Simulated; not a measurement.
Crystal: YSb.

```
Sb Y
1.0
     0.00000    3.09500    3.09500
     3.09500    0.00000    3.09500
     3.09500    3.09500    0.00000
Sb Y
1 1
Direct
  0.00000 0.00000 0.00000
  0.50000 0.50000 0.50000
```

Base run:

```yaml
Program: an electronic-structure code
Functional: PBEsol
Potentials_or_basis: all-electron LAPW, scalar-relativistic
Cutoff: 182 eV (chosen from the basis error)
Basis_error_allowed: 0.001 eV/atom
k_mesh: 8 × 8 × 8
Occupations: fermi-dirac, width 0.05 eV
Spin: no spin polarisation
Hubbard_terms: Y d U = 2 eV
```

Its results: band gap on the k mesh none (metal or under the smearing width); pressure 0.5 GPa.

Problem. The run is repeated on the same cell with these changes: hubbard terms from Y d U = 2 eV to none. What comes out?

Solution. Band gap on the k mesh none (metal or under the smearing width); pressure -2.1 GPa.

Caveats: U is the effective U less J, on atomic orbitals that reach past the spheres (some runs); U without spin polarisation on a metal has little footing (some runs); the U is typed as a test and isn't derived for this compound (some runs).

Time and hardware: of two timed runs behind this (inputs of 2 atoms), the shorter took 3.8 s of wall time and the longer 5 s, on one thread of Intel Xeon 6975P-C (Granite Rapids). The hosts were shared, so the times are rough. The program was a development build.
